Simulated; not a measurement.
**¹⁷O NMR of the central transition in WO3**

Cell: a computed structure from the Materials Project (it need not be an observed phase), taken as it stands.

Space group P2_1/c (No. 14); a = 3.9435, b = 7.7811, c = 7.5394 Å, β = 90.10°.

```
site  Wyckoff  site symmetry       x       y       z
   W       4e              1  0.9460  0.2842  0.2548
  O5       4e              1  0.9989  0.9866  0.7507
  O7       4e              1  0.0012  0.7496  0.4984
  O8       4e              1  0.5063  0.7301  0.7493
```

One atom of each set is listed.

All values are calculated (DFT, PBE, plane waves and PAW, scalar-relativistic, 420 eV cutoff, Γ-centred 6×3×3 k-points, Fermi–Dirac smearing 0.02 eV), not measured.

¹⁷O has I = 5/2 and Q = -25.58 mb (Pyykkö 2018); at 14.1 T its Larmor frequency is ν₀ = 81.4 MHz. Only the quadrupole interaction is simulated: positions count from each site's isotropic chemical shift, and J coupling is left out, as are shift anisotropy and dipolar coupling, which fast spinning averages.

(1) What does the ¹⁷O spectrum (fast magic-angle spinning) show for each site?

## Answers

(1) 

| site | first shell | C_Q (MHz) | η | P_Q (MHz) | δ_QIS (ppm) | breadth (kHz) |
| --- | --- | --- | --- | --- | --- | --- |
| O5 | 2 W at 1.80–2.12 Å, angle 179° | -2.16 | 0.43 | 2.22 | -4.47 | 0.843 |
| O7 | 2 W at 1.89–1.94 Å, angle 168° | -3.71 | 0.04 | 3.71 | -12.5 | 2.20 |
| O8 | 2 W at 1.79–2.16 Å, angle 173° | -1.74 | 0.35 | 1.77 | -2.84 | 0.533 |

δ_QIS = −(ν_Q²/30ν₀²)[I(I+1) − 3/4](1 + η²/3) × 10⁶ ppm with ν_Q = 3|C_Q|/[2I(2I−1)]; it falls as 1/B₀² in ppm, and the breadth as 1/B₀ in kHz.

At O5, O7 and O8 V_zz points along the line of its two bonds (within 11°) in each case.

The largest force is 0.4 eV/Å, so the atoms aren't at the calculated equilibrium and relaxing them would move these values. Without spin–orbit coupling the gradients at and beside W can be off by some per cent, at some sites by more.

The run took 30 s of wall time (30 s of CPU time) and 0.63 GiB at its peak, on 1 thread of Arm Neoverse V2 (aarch64; 8 cores open to the job, memory cap 3.0 GiB, no GPU), a shared host with a load of 0.5 a core.
